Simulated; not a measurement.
## LiPb: frozen-core PAW against all-electron methods

```
CELL_PARAMETERS angstrom
3.58038 0.00000 0.00000
0.00000 3.58038 0.00000
0.00000 0.00000 3.42047
ATOMIC_POSITIONS crystal
Li 0.00000 0.00000 0.00000
Pb 0.50000 0.50000 0.50000
```

Atom numbers follow the list: Li1, Pb2.

The cell is the one relaxed in the Materials Project (mp-2314), not relaxed further here; entries there can be hypothetical. The listed cell was then made from it by scaling, straining or moving an atom.

Spin–orbit coupling is left out, though it moves levels of the heavy atoms by tenths of an eV or more.

Methods: DFT, r2SCAN, PAW with the program's default frozen-core files, scalar-relativistic; DFT, r2SCAN, all-electron PAW with datasets made for the crystal, scalar-relativistic; DFT, r2SCAN, all-electron LAPW, scalar-relativistic.

For PAW: a Γ-centred 12×12×12 k mesh, Fermi–Dirac smearing of 0.05 eV, cutoff 500 eV, no spin polarisation; the PAW files were made with PBE, and the program remakes their frozen cores for this functional. The crystal-made all-electron datasets (AE datasets) take a cutoff of 260 eV at this cell. LAPW targets a basis error of 0.25 meV/atom. The runs share mesh, smearing and spin set-up. Plane-wave (PAW) pressures include the program's estimate of the Pulay term.

Stress and pressure are positive in compression.

The change that made this cell: z strained by -3 % at fixed volume.

No spin–orbit coupling: at heavy atoms the gradients can be off by tens of per cent for that reason.

In a metal, gradients converge slowly with the k mesh: the values move by tens of per cent from one mesh to another, at times in sign, so only the comparison on one mesh counts.

| quantity | PAW | AE datasets | LAPW |
| --- | --- | --- | --- |
| pressure (GPa) | 0.54 | 0.55 | 0.55 |
| stress xx (GPa) | 0.31 | 0.32 | 0.32 |
| stress zz (GPa) | 1.00 | 1.01 | 1.01 |
| field gradient Vzz at Pb2 (10²¹ V/m²) | 2.49 | 2.55 | – |

PAW's pressure differs from the LAPW value by about 0.01 GPa or less.

Timing: 3 timed runs behind this (inputs of 2 atoms) took 7.3 to 18 s of wall time each, on one thread (processor not recorded). The program was a development build.
